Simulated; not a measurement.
# ¹⁷O NMR of the central transition in CsHSO4

Cell: a Materials Project structure (computed, not necessarily an observed phase), atoms as given.

```cif
data_structure
_symmetry_space_group_name_H-M 'P 1'
_symmetry_Int_Tables_number 1
_cell_length_a 5.6033
_cell_length_b 5.9465
_cell_length_c 7.2972
_cell_angle_alpha 90.000
_cell_angle_beta 100.156
_cell_angle_gamma 90.000
_cell_volume 239.33
loop_
_atom_site_label
_atom_site_type_symbol
_atom_site_fract_x
_atom_site_fract_y
_atom_site_fract_z
_atom_site_occupancy
Cs1 Cs 0.01385 0.25000 0.71528 1
Cs2 Cs 0.98615 0.75000 0.28471 1
H3 H 0.50000 0.50000 0.00000 1
H4 H 0.50000 0.00000 0.00000 1
S5 S 0.54564 0.75000 0.75934 1
S6 S 0.45436 0.25000 0.24066 1
O7 O 0.37766 0.45674 0.11685 1
O8 O 0.62233 0.54326 0.88315 1
O9 O 0.68740 0.75000 0.61078 1
O10 O 0.37766 0.04326 0.11685 1
O11 O 0.62233 0.95674 0.88315 1
O12 O 0.71801 0.25000 0.29871 1
O13 O 0.31260 0.25000 0.38922 1
O14 O 0.28198 0.75000 0.70129 1
```

Sites (sets of like atoms) are named by element and the number of their first atom in this list.

Computed with an electronic-structure code: DFT, r2SCAN, plane waves and PAW, scalar-relativistic, 500 eV cutoff, Γ-centred 4×4×3 k-points, Fermi–Dirac smearing 0.02 eV.

¹⁷O has I = 5/2 and Q = -25.58 mb (Pyykkö 2018); at 35.2 T its Larmor frequency is ν₀ = 203.3 MHz. Only the quadrupole interaction is simulated: positions count from each site's isotropic chemical shift, and J coupling is left out, as are shift anisotropy and dipolar coupling, which fast spinning averages.

Problem. Give C_Q, η, the quadrupolar product P_Q = |C_Q|(1 + η²/3)^½, the second-order isotropic shift and the breadth of the pattern (fast magic-angle spinning) for each O site.

Solution. 

```
site                                                    first shell  C_Q (MHz)     η  P_Q (MHz)  δ_QIS (ppm)  breadth (kHz)
  O7  1 H at 1.21 Å, 1 S at 1.54 Å, angle 117°; also 1 Cs at 3.21 Å      -8.98  0.43       9.24        -12.4           5.85
  O9                             1 S at 1.45 Å; also 1 Cs at 3.14 Å      -8.18  0.05       8.18        -9.72           4.30
 O12                        1 S at 1.46 Å; also 3 Cs at 3.20–3.34 Å      -8.12  0.01       8.12        -9.58           4.18
```

δ_QIS = −(ν_Q²/30ν₀²)[I(I+1) − 3/4](1 + η²/3) × 10⁶ ppm with ν_Q = 3|C_Q|/[2I(2I−1)]; it falls as 1/B₀² in ppm, and the breadth as 1/B₀ in kHz.

At O9 and O12 V_zz points along its bond to S (within 1°) in each case. At O7 V_zz points along the longer of its two bonds, to S (within 9°).

The largest force is 0.5 eV/Å, so the atoms aren't at the calculated equilibrium and relaxing them would move these values.

Run time: the run behind this (14 atoms in its input) needed 45 s of wall time on one thread of Arm Neoverse V2. Command: `dft run input.yaml --threads 1 --pin off --max-ram 2560MiB --backend cpu --events-out ev --progress --plain --runs-dir out`. The host was shared, so the time is rough. The program was a development build.
